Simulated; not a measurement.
Trial structure of In₂SbAs, not yet relaxed:

```cif
data_structure
_symmetry_space_group_name_H-M 'P-6m2'
_symmetry_Int_Tables_number 187
_cell_length_a 4.4844
_cell_length_b 4.4844
_cell_length_c 7.3983
_cell_angle_alpha 90.000
_cell_angle_beta 90.000
_cell_angle_gamma 120.000
_cell_volume 128.84
loop_
_atom_site_label
_atom_site_type_symbol
_atom_site_symmetry_multiplicity
_atom_site_Wyckoff_symbol
_atom_site_fract_x
_atom_site_fract_y
_atom_site_fract_z
_atom_site_occupancy
In1 In 1 d 0.33333 0.66667 0.50000 1
In2 In 1 a 0.00000 0.00000 0.00000 1
Sb1 Sb 1 b 0.00000 0.00000 0.50000 1
As1 As 1 f 0.66667 0.33333 0.50000 1
```

These are results of DFT PBE, scalar-relativistic, plane waves, PAW, not measurements. Settings: cutoff 420 eV, Γ-centred mesh 6×6×4 on the computed 4-atom cell, Gaussian smearing of 0.10 eV; no spin polarisation.

Energies over the elements count from the elements' standard structures at the same level, with no fitted energy shifts.

**Question.** What does a single point on this coarse mesh give?

**Answer.** The pressure is 20.6 GPa (the mean over three directions, positive in compression), the largest force is 0.00 eV/Å (symmetry fixes the atoms), and the energy is +1.45 eV/atom against the elements. The shortest distance is 2.59 Å.

**Question.** Is it a good guess?

**Answer.** A poor one: relaxing gains about 1.0 eV/atom (the start's value is from the coarse mesh, so the gain is rough) in 20 ionic steps and ends at +0.43 eV/atom on the finer mesh. The symmetry stays P-6m2 (No. 187). The volume per atom grows by 13.4 %, from 32.2 to 36.5 Å³. The shortest distance goes from 2.59 Å (In–As, In–Sb and Sb–As) to 2.96 Å (In–Sb). The ratio c/a of the conventional cell changes by a factor of 0.67. Conventional cell: a = 5.334 Å, c = 5.929 Å. Around In on its first site lie 3 Sb at 3.08 Å and 3 As at 3.08 Å; Sb is surrounded by 5 In at 2.96–3.08 Å and 3 As at 3.08 Å; As has 3 Sb at 3.08 Å and 3 In at 3.08 Å; 1 more site not described.

The last run used a 12×12×8 mesh (in the run's order of axes) for its 4-atom cell and Gaussian smearing of 0.10 eV. Spin–orbit coupling, which can matter for Sb, is left out. The reference form of As is held partly by dispersion forces, which this level lacks. The relaxation can't lower the symmetry of the start, and the grade says only how near the guess is to its own end. A structure relaxed within its symmetry needn't be a true minimum. Another cell of In2SbAs relaxed alike, in R3m (a Materials Project cell), lies 0.59 eV/atom lower, so this cell isn't the stable form at this level.

Wall times with 4 atoms in the input, where recorded: PBE single point, 15 s; PBE cell relaxation (3 runs), 2.3 to 8.2 min each. They ran on one thread of Intel Xeon at 2.7 GHz. Launch command: `dft run input.yaml --threads 1 --pin off --max-ram 2560MiB --backend cpu --events-out ev --progress --plain --runs-dir out`. The times give a sense of scale, and aren't a controlled comparison. The hosts were shared, and the program was a development build.
